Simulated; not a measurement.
Runs of the program on Sb. Symmetry: Fm-3m, No. 225, cubic system. The conventional cell has a = 4.742 Å, b = 4.742 Å, c = 4.742 Å, α = 90.00°, β = 90.00°, γ = 90.00°. Sb (site symmetry m-3m) has 12 Sb at 3.35 Å as nearest neighbours. This isn't the form of Sb at room conditions, which is rhombohedral.

```tsv
task	level	cell	smearing	gap on the mesh (eV)	pressure (GPa)	relaxed volume (Å³/atom)
relaxation of cell and atoms	revPBE+D3(BJ)	relaxed	fermi-dirac 0.05 eV	none	0.0	25.29
single point	PBE	as given	gaussian 0.027 eV	none	2.0	-
single point	PBE	as given	gaussian 0.025 eV	none	2.0	-
relaxation of cell and atoms	PBE+D3(BJ)	relaxed	fermi-dirac 0.05 eV	none	0.0	(b)
relaxation of cell and atoms	RPBE+D3(BJ)	relaxed	fermi-dirac 0.05 eV	none	0.0	19.94
relaxation of cell and atoms	PBE+D4	relaxed	fermi-dirac 0.05 eV	none	0.0	26.11
relaxation of cell and atoms	RPBE+D4	relaxed	fermi-dirac 0.05 eV	none	0.0	(a)
relaxation of cell and atoms	PBEsol+D3(BJ)	relaxed	fermi-dirac 0.05 eV	none	0.0	24.82
single point	PBE	as given	gaussian 0.026 eV	none	2.0	-
relaxation of cell and atoms	revPBE+D4	relaxed	fermi-dirac 0.05 eV	none	0.0	25.68
relaxation of cell and atoms	PBEsol+D4	relaxed	fermi-dirac 0.05 eV	none	0.0	25.33
single point	PBE	as given	gaussian 0.028 eV	none	2.0	-
```

Alike in all rows: potentials or basis built-in PAW; no spin polarisation; k mesh 10 × 10 × 10; cutoff (eV) 420.

Estimate the missing entries.

(a) 25.54; (b) 26.09.

Caveats: the plane-wave basis is chosen anew once the cell has moved, so the energies of steps on either side of that aren't comparable (some runs); pairwise dispersion overbinds metals, which lowers pressure and volume (some runs); the PAW data sets come from PBE, with cores solved anew for the run's functional, which leaves a small shift of forces and pressure (some runs); the volume moved by over 15 % (some runs).

A k mesh can miss the band edges, and the runs leave out spin-orbit coupling on Sb.

A gap of «none» marks a metal or a gap under the smearing width.

Timing: 12 timed runs behind this needed 0.64 to 3.5 s of wall time each (median 2.8 s), on 2 threads of Intel Xeon Platinum 8259CL (Skylake/Cascade Lake). Among them: PBE single point (4 runs), 0.64 to 0.84 s each; PBE+D4 cell relaxation, 2.6 s; PBEsol+D3(BJ) cell relaxation, 3 s; RPBE+D4 cell relaxation, 3.2 s; revPBE+D4 cell relaxation, 3.3 s; RPBE+D3(BJ) cell relaxation, 3.5 s. Launch command: `dft run input.yaml --threads 2 --pin off --max-ram 5632MiB --backend cpu --events-out ev --progress --plain --runs-dir out`. This isn't a like-for-like benchmark. The hosts were shared, and the program was a development build.
